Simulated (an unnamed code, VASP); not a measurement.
**Two plane-wave programs on BaO2**

```xyz
3
Lattice="-1.8620 1.8620 3.3201 1.8620 -1.8620 3.3201 1.8620 1.8620 -3.3201" Properties=species:S:1:pos:R:3 pbc="T T T"
Ba    0.0000    0.0000    0.0000
O     0.0000    0.0000    4.0459
O     0.0000    0.0000    2.5943
```

Change from the starting cell: volume scaled by 0.94.

Alike in both runs: task single point; functional PBEsol; k mesh 10 × 10 × 10; occupations fermi-dirac, width 0.05 eV; no spin polarisation.

|  | VASP | unnamed code |
| --- | --- | --- |
| version | VASP 6.6.1 | unnamed code |
| potentials or method | VASP PAW PBE potentials, release 64 (Ba_sv, O) | unnamed-code PAW |
| plane-wave cutoff (eV) | 520 | 420 |
| valence electrons in the cell | 22 | 22 |

VASP gave:

* gap on the k mesh at the Fermi level (eV): 1.87
* least direct gap on the mesh (eV): 1.87
* pressure (GPa): 7.2
* largest component of the traceless stress (GPa): 1.85
* rms of the force components (eV/Å): 0.275

Q: What did the unnamed code give for the same quantities?

A: gap on the k mesh at the Fermi level (eV): 1.99; least direct gap on the mesh (eV): 1.99; pressure (GPa): 4.2; largest component of the traceless stress (GPa): 1.02; rms of the force components (eV/Å): 0.146.

Atom by atom the forces differ by 0.129 eV/Å (rms over components).

Caveats: spin-orbit coupling is left out, which moves the levels of the heavy elements; the PAW data sets were made with another functional, which shifts forces and pressure a little (VASP); the pressure holds a Pulay correction of +0.6 GPa for the finite cutoff (unnamed code); the PAW data sets come from PBE, with cores solved anew for the run's functional, which leaves a small shift of forces and pressure (unnamed code). A k mesh can miss the band edges.

Time and hardware:

|  | VASP | unnamed code |
| --- | --- | --- |
| wall time | not given | 2.4 s |
| run on | 1 core | 2 threads |
| processor | Intel Xeon Platinum 8488C (Sapphire Rapids) | AMD EPYC 7R43 (Zen 3) |
| launch command | `mpirun -np 1 vasp_std > vasp.out` | `dft run input.yaml --threads 2 --pin off --max-ram 5632MiB --backend cpu --events-out ev --progress --plain --runs-dir out` |

Each run was timed once on a host shared with other jobs, which can slow it. A run may also have computed things that aren't shown. The unnamed code was a development build. These times show the scale of the cost.
